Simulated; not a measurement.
The system is TiS.

```
CELL_PARAMETERS angstrom
3.26717 0.00000 0.00000
-1.63359 2.82945 0.00000
0.00000 0.00000 3.21706
ATOMIC_POSITIONS crystal
Ti 0.66667 0.33333 0.00000
S 0.00000 0.00000 0.50000
```

The cell comes from a database or a generator and needn't be the stable form of this composition.

Base run:

```yaml
Program: an electronic-structure code
Functional: LDA
Potentials_or_basis: all-electron LAPW, scalar-relativistic
Cutoff: 244 eV (chosen from the basis error)
Basis_error_allowed: 0.001 eV/atom
k_mesh: 9 × 9 × 8
Occupations: gaussian, width 0.1 eV
Spin: no spin polarisation
```

Its results: band gap on the k mesh none (metal or under the smearing width); pressure -9.1 GPa.

Question: The run is repeated on the same cell with these changes: functional from LDA to PBEsol. What comes out?

Answer: Band gap on the k mesh none (metal or under the smearing width); pressure -5.5 GPa.

PBEsol binds less tightly than LDA, so the same cell stands under more pressure.

Wall times with 2 atoms in the input: PBEsol single point, 13 s; LDA single point, 14 s. They ran on one thread of Arm Neoverse V1. Each time covers all that its run computed. The hosts were shared, and the program was a development build.
